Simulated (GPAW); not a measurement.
Set up this calculation in GPAW 26.7.0, as an ASE script.

| Quantity | Value |
| --- | --- |
| Task | band structure |
| Functional | LDA |
| Potentials or basis | the program's PAW data sets (release 1.2.1) made for this functional |
| Cutoff | 800 eV |
| Basis | pw |
| k mesh | 9 × 9 × 9 |
| Occupations | fermi-dirac, width 0.05 eV |
| Spin | no spin polarisation |
| Maxiter | 150 |
| Band path | GXWKGLUWLK,UX |
| Band points | 80 |

The system is ZrO2.

```
Zr O
1.0
     0.00000    2.54507    2.54507
     2.54507    0.00000    2.54507
     2.54507    2.54507    0.00000
Zr O
1 2
Direct
  0.00000 0.00000 0.00000
  0.75000 0.75000 0.75000
  0.25000 0.25000 0.25000
```

Measurements of this composition are mostly on another form, of space group No. 14.

One way to write it, as run:

run.py

```python
from ase import Atoms
from ase.dft.bandgap import bandgap
from ase.io import write
from ase.units import GPa
from gpaw import GPAW, PW

atoms = Atoms(['Zr', 'O', 'O'],
              cell=[[0.0, 2.5450727058, 2.5450727058],
                    [2.5450727058, 0.0, 2.5450727058],
                    [2.5450727058, 2.5450727058, 0.0]],
              scaled_positions=[[0.0, 0.0, 0.0],
                                [0.75, 0.75, 0.75],
                                [0.25, 0.25, 0.25]],
              pbc=True)

calc = GPAW(mode=PW(800),
            xc='LDA',
            kpts={'size': (9, 9, 9), 'gamma': True},
            occupations={'name': 'fermi-dirac', 'width': 0.05},
            nbands=24,
            convergence={'density': 1e-05, 'energy': 1e-05},
            maxiter=150,
            txt='gpaw.txt')
atoms.calc = calc
energy = atoms.get_potential_energy()
forces = atoms.get_forces()
stress = atoms.get_stress()
calc.write('gs.gpw')
write('result.traj', atoms)
print(f'Energy: {energy:.6f} eV')
print('Forces (eV/A):')
print(forces.round(4))
print('Stress (GPa):', (stress / GPa).round(3))
print('Fermi level:', round(calc.get_fermi_level(), 4), 'eV')
print(f'Gap: {bandgap(calc)[0]:.4f} eV, direct: {bandgap(calc, direct=True)[0]:.4f} eV')

path = atoms.cell.bandpath('GXWKGLUWLK,UX', npoints=80, eps=1e-4)
bs_calc = calc.fixed_density(kpts=path, symmetry='off', nbands=35,
                             convergence={'bands': 'CBM+6.0', 'eigenstates': 1e-6}, txt='bands.txt')
bs = bs_calc.band_structure()
bs.write('bs.json')
print(f'Gap on the path: {bandgap(bs_calc)[0]:.4f} eV')
```

Potentials or basis: the program's PAW data sets (release 1.2.1) made for this functional, pw.

Command:

```bash
$ OMP_NUM_THREADS=1 python run.py
```

Results of the run:

```json
{"Pressure": "-12.1 GPa", "Band gap on the k mesh": "3.30 eV, indirect (least direct gap 3.79 eV)", "Band gap along the path": "3.25 eV, indirect (least direct gap 3.66 eV)"}
```

It took 63 s on 1 thread of Arm Neoverse V2, with other jobs on the host, peak memory 0.31 GiB.
